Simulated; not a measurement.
Bands of LuAu

```
Lu Au
1.0
     3.49550    0.00000    0.00000
     0.00000    3.49550    0.00000
     0.00000    0.00000    3.49550
Lu Au
1 1
Direct
  0.50000 0.50000 0.50000
  0.00000 0.00000 0.00000
```

Atoms are numbered in the order listed.

Conventional cell: a = 3.495 Å, b = 3.495 Å, c = 3.495 Å, α = 90.00°, β = 90.00°, γ = 90.00°. Lu (atom 1) has 8 Au at 3.03 Å as nearest neighbours. Au (atom 2) has 8 Lu at 3.03 Å as nearest neighbours.

The cell is COD entry 1510226, as deposited and not checked against the literature; nothing was relaxed.

Spin–orbit coupling is left out, though it moves levels of the heavy atoms by tenths of an eV or more.

These are results of DFT, PBE, all-electron LAPW, scalar-relativistic, not measurements.

The runs use a Γ-centred 9×9×9 k mesh, Fermi–Dirac smearing of 0.03 eV, basis error target 0.25 meV/atom, no spin polarisation.

Points in fractions of the reciprocal vectors of this cell: Γ (0, 0, 0), X (0, 0.5, 0), M (0.5, 0.5, 0), R (0.5, 0.5, 0.5). The path joins them by straight lines in the order Γ–X–M–Γ–R–X–R–M; legs that retrace an earlier one aren't tabulated. Energies are in eV from the Fermi level.

Problem. Metal or insulator at this level of theory?

Solution. No gap opens: metallic or semimetallic.

Problem. Tabulate bands 38 to 45, counted from the lowest band of the run, along the path.

Solution. 
```
k (1/Å)  point  band 38  band 39  band 40  band 41  band 42  band 43  band 44  band 45
   0.00      Γ    -5.30    -4.54    -4.54    -4.54     1.26     1.26     5.25     5.25
   0.22           -5.30    -4.55    -4.55    -4.48     1.12     1.17     3.96     3.96
   0.45           -5.18    -4.57    -4.57    -4.36     0.21     0.75     2.76     2.76
   0.67           -4.87    -4.59    -4.59    -4.25    -1.62     0.38     1.99     1.99
   0.90      X    -4.59    -4.59    -4.20    -4.17    -2.97     0.22     1.72     1.72
   1.12           -4.93    -4.66    -4.35    -3.48    -3.01     0.52     1.63     2.07
   1.35           -4.82    -4.67    -4.66    -3.05    -2.31     1.23     1.24     2.94
   1.57           -5.02    -4.98    -4.04    -2.94    -0.94     0.47     1.72     3.93
   1.80      M    -5.13    -5.13    -3.78    -2.70    -0.08    -0.08     1.57     4.42
   2.12           -5.02    -4.82    -4.19    -3.52    -0.58     0.28     1.80     3.60
   2.43           -4.94    -4.80    -4.56    -4.43     0.02     0.82     1.54     2.83
   2.75           -5.28    -4.61    -4.57    -4.42     1.04     1.15     2.78     3.52
   3.07      Γ    -5.30    -4.54    -4.54    -4.54     1.26     1.26     5.25     5.25
   3.46           -5.27    -4.63    -4.63    -4.40     1.10     1.10     2.19     3.80
   3.85           -4.99    -4.81    -4.81    -4.74     0.70     0.70     1.66     2.85
   4.24           -5.19    -4.23    -4.23    -3.39    -0.77    -0.77     2.78     4.29
   4.63      R    -5.28    -3.75    -3.75    -1.70    -1.70    -1.70     0.47     6.38
   4.94           -5.22    -4.24    -4.06    -2.68    -1.44    -0.92     2.55     4.35
   5.26           -5.03    -4.78    -4.77    -3.04    -1.77     0.39     2.33     3.93
   5.58           -4.94    -4.75    -4.47    -3.10    -3.03     0.82     1.38     2.53
   5.90      X    -4.59    -4.59    -4.20    -4.17    -2.97     0.22     1.72     1.72
   7.17      R    -5.28    -3.75    -3.75    -1.70    -1.70    -1.70     0.47     6.38
   7.39           -5.26    -4.19    -3.75    -2.15    -1.51    -1.51     1.73     4.52
   7.62           -5.21    -5.07    -3.77    -2.49    -0.99    -0.99     2.87     4.04
   7.84           -5.16    -5.16    -3.78    -2.65    -0.38    -0.38     1.89     4.80
   8.07      M    -5.13    -5.13    -3.78    -2.70    -0.08    -0.08     1.57     4.42
```

Cost: the run behind this (2 atoms in its input) needed 33 s on one thread (processor not recorded). The program was a development build.
